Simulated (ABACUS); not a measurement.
The system is YSb.

```
Sb Y
1.0
     0.00000    3.09500    3.09500
     3.09500    0.00000    3.09500
     3.09500    3.09500    0.00000
Sb Y
1 1
Cartesian
  0.0000 0.0000 0.0000
  3.0950 3.0950 3.0950
```

| Item | Value |
| --- | --- |
| Program | ABACUS 3.10.1 |
| Task | single point |
| Functional | PBE |
| Potentials or basis | PseudoDojo NC SR 0.4.1 PBE standard |
| Cutoff | 1361 eV |
| Density cutoff | 5442 eV |
| Basis | DZP LCAO (the cutoffs set its grid) |
| k mesh | 8 × 8 × 8 |
| Occupations | fermi-dirac, width 0.05 eV |
| Spin | no spin polarisation |

On this cell: pressure 0.7 GPa; largest force zero by symmetry; band gap on the k mesh none (metal or under the smearing width).

The same run follows on a disturbed copy (atoms moved at random, drawn with an rms of 0.05 Å):

```
CELL_PARAMETERS angstrom
0.00000 3.09500 3.09500
3.09500 0.00000 3.09500
3.09500 3.09500 0.00000
ATOMIC_POSITIONS crystal
Sb 0.99456 0.00094 0.99519
Y 0.50423 0.49907 0.50558
```

Question: What does the disturbed cell give?

Answer: The energy (extrapolated to zero smearing) moves by +6.6 meV/atom; pressure 0.8 GPa; largest force 0.369 eV/Å; band gap on the k mesh none (metal or under the smearing width).

Forces in eV/Å, atoms in the order of the input:
```
Sb   0.135  0.321  0.123
Y   -0.135 -0.321 -0.123
```

Stress tensor (GPa, compression positive):
```
 0.73 -0.05 -0.02
-0.05  0.98 -0.05
-0.02 -0.05  0.72
```

Caveats: the atomic orbitals were generated for these runs and aren't a published set; the basis of atomic orbitals isn't converged, which shifts pressures, moduli and gaps.

Of two timed runs behind this (PBE single point; inputs of 2 atoms), the shorter took 7.7 s of wall time and the longer 12 s, on 4 MPI ranks of Intel Xeon at 2.6 GHz (Ice Lake). Launch command: `OMP_NUM_THREADS=1 mpirun -np 4 abacus > log`. The hosts were shared, so the times are rough.
